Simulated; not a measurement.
# Field gradients along an isostructural series (P2_1/m)

Method: Kohn–Sham DFT, PBE, plane waves and PAW, scalar-relativistic, 420 eV cutoff. The cells come from the Materials Project (computed, not necessarily observed phases), with the atoms as given. Forces reach 0.5 eV/Å in them. Spin–orbit coupling is left out. All compounds take space group P2_1/m with the same Wyckoff sites and nearly the same cell shape, and differ in the element M (Zn, Ge, Ca, Sn). Sites are named by their Wyckoff letter. V_zz in 10²¹ V/m².

```tsv
M	compound	source	cell edges (Å)	first shell of K on f	K on f: V_zz (η)	K on e: V_zz (η)	O on f: V_zz (η)
Zn	K3ZnPCO7	MP	5.606, 7.012, 9.682; β = 90.6°	7 O at 2.62–2.90 Å	?	?	?
Ge	K3GePCO7	MP	5.598, 7.345, 10.005; β = 91.4°	7 O at 2.69–3.01 Å	0.93 (0.68)	4.02 (0.19)	8.90 (0.17)
Ca	K3CaPCO7	MP	5.757, 7.284, 9.910; β = 91.4°	7 O at 2.68–3.05 Å	1.39 (0.70)	3.56 (0.48)	8.61 (0.02)
Sn	K3SnPCO7	MP	5.689, 7.552, 10.149; β = 91.9°	7 O at 2.70–3.11 Å	1.05 (0.17)	3.97 (0.28)	8.83 (0.14)
```

Task: Estimate the values withheld for K3ZnPCO7.

Result: K on f: 1.43 (0.83); K on e: 3.58 (0.37); O on f: 9.34 (0.15). As the cell grows from K3ZnPCO7 to K3SnPCO7, |V_zz| mostly falls at O on f; the element changes along with the cell, so size needn't be the cause.

Time and hardware: 4 timed runs behind this (inputs of 26 atoms) needed 55 to 81 s of wall time each, on one thread of Arm Neoverse V1 or Intel Xeon Platinum 8375C (Ice Lake). Launch command: `dft run input.yaml --threads 1 --pin off --max-ram 2560MiB --backend cpu --events-out ev --progress --plain --runs-dir out`. The hosts were shared, so the times are rough. The program was a development build.
